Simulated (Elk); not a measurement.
ZrB2: levels along high-symmetry lines

```yaml
crystal:
  lattice:
    - [3.16752, 0.00000, 0.00000]
    - [-1.58376, 2.74316, 0.00000]
    - [0.00000, 0.00000, 3.55239]
  atoms:
    - { symbol: Zr, position: [0.00000, 0.00000, 0.00000] }
    - { symbol: B, position: [0.33333, 0.66667, 0.50000] }
    - { symbol: B, position: [0.66667, 0.33333, 0.50000] }
```

Atom numbers follow the list: Zr1, B2, B3.

The conventional cell has a = 3.168 Å, b = 3.168 Å, c = 3.552 Å, α = 90.00°, β = 90.00°, γ = 120.00°. Zr (atom 1) is surrounded by 12 B at 2.55 Å. B (atom 2) is surrounded by 3 B at 1.83 Å.

The cell is the one relaxed in the Materials Project (mp-1472), not relaxed further here; entries there can be hypothetical.

Method: DFT, PBE, all-electron APW+lo, Dirac cores, scalar-relativistic bands with second-variational spin-orbit coupling (Elk 11.2.3 with local patches).

Numerical set-up: a Γ-centred 10×10×8 k mesh, Fermi–Dirac smearing of 0.0272 eV, R·Kmax = 8 on the mean sphere radius, lmax = 10, no spin polarisation; no run of a second program bears this one out, and levels, gaps and moments can depend on Elk's basis and start; second-variational spin–orbit splittings of p shells run somewhat low.

Points in fractions of the reciprocal vectors of this cell: Γ (0, 0, 0), M (0.5, 0, 0), K (0.333, 0.333, 0), A (0, 0, 0.5), L (0.5, 0, 0.5), H (0.333, 0.333, 0.5). The path joins them by straight lines in the order Γ–M–K–Γ–A–L–H–A–L; legs that retrace an earlier one aren't tabulated. Energies are in eV from the Fermi level.

**Question.** Metal or insulator at this level of theory?

**Answer.** No gap opens: metallic or semimetallic.

**Question.** Tabulate bands 15 to 21, counted from the lowest band of the run, along the path.

**Answer.** 
| k (1/Å) | point | band 15 | band 16 | band 17 | band 18 | band 19 | band 20 | band 21 |
| --- | --- | --- | --- | --- | --- | --- | --- | --- |
| 0.00 | Γ | -2.47 | -2.47 | -2.30 | -2.30 | 3.47 | 3.47 | 3.53 |
| 0.29 |  | -2.48 | -2.48 | -2.22 | -2.22 | 2.94 | 2.94 | 3.31 |
| 0.57 |  | -2.61 | -2.61 | -1.90 | -1.90 | 2.25 | 2.25 | 2.90 |
| 0.86 |  | -2.83 | -2.83 | -2.30 | -2.30 | 2.54 | 2.54 | 2.76 |
| 1.15 | M | -2.94 | -2.94 | -2.57 | -2.57 | 2.34 | 2.34 | 2.40 |
| 1.37 |  | -3.66 | -3.66 | -1.34 | -1.34 | 0.40 | 0.40 | 3.93 |
| 1.59 |  | -3.17 | -3.17 | -1.20 | -1.20 | 0.20 | 0.20 | 2.60 |
| 1.81 | K | -2.38 | -2.38 | -2.36 | -2.36 | 1.63 | 1.63 | 1.68 |
| 2.14 |  | -3.29 | -3.29 | -0.65 | -0.65 | 0.56 | 0.56 | 1.08 |
| 2.47 |  | -3.28 | -3.28 | -1.00 | -1.00 | 1.48 | 1.48 | 1.53 |
| 2.80 |  | -2.60 | -2.60 | -2.08 | -2.08 | 2.80 | 2.80 | 3.12 |
| 3.13 | Γ | -2.47 | -2.47 | -2.30 | -2.30 | 3.47 | 3.47 | 3.53 |
| 3.42 |  | -2.21 | -2.21 | -0.71 | -0.71 | 2.13 | 2.13 | 2.18 |
| 3.72 |  | -1.50 | -1.50 | 0.86 | 0.86 | 0.94 | 0.94 | 0.96 |
| 4.01 | A | -0.83 | -0.83 | 0.47 | 0.47 | 0.50 | 0.50 | 0.83 |
| 4.30 |  | -2.09 | -2.09 | -0.11 | -0.11 | 1.32 | 1.32 | 1.70 |
| 4.59 |  | -3.39 | -3.39 | -1.47 | -1.47 | 2.56 | 2.56 | 2.70 |
| 4.87 |  | -4.20 | -4.20 | -2.05 | -2.05 | 3.46 | 3.46 | 3.69 |
| 5.16 | L | -4.02 | -4.02 | -1.90 | -1.90 | 3.76 | 3.76 | 4.25 |
| 5.38 |  | -3.74 | -3.74 | -2.02 | -2.02 | 3.83 | 3.83 | 4.80 |
| 5.60 |  | -3.08 | -3.08 | -2.29 | -2.29 | 4.00 | 4.00 | 5.66 |
| 5.82 | H | -2.62 | -2.62 | -2.51 | -2.51 | 4.12 | 4.12 | 6.07 |
| 6.15 |  | -3.18 | -3.18 | -2.58 | -2.58 | 3.63 | 3.63 | 5.14 |
| 6.48 |  | -3.85 | -3.85 | -1.84 | -1.84 | 2.59 | 2.59 | 3.48 |
| 6.81 |  | -2.38 | -2.38 | -0.34 | -0.34 | 1.44 | 1.44 | 2.08 |
| 7.14 | A | -0.83 | -0.83 | 0.47 | 0.47 | 0.50 | 0.50 | 0.83 |

The Elk run behind this (3 atoms in its input) took 3.6 min of wall time on one thread (processor not recorded).
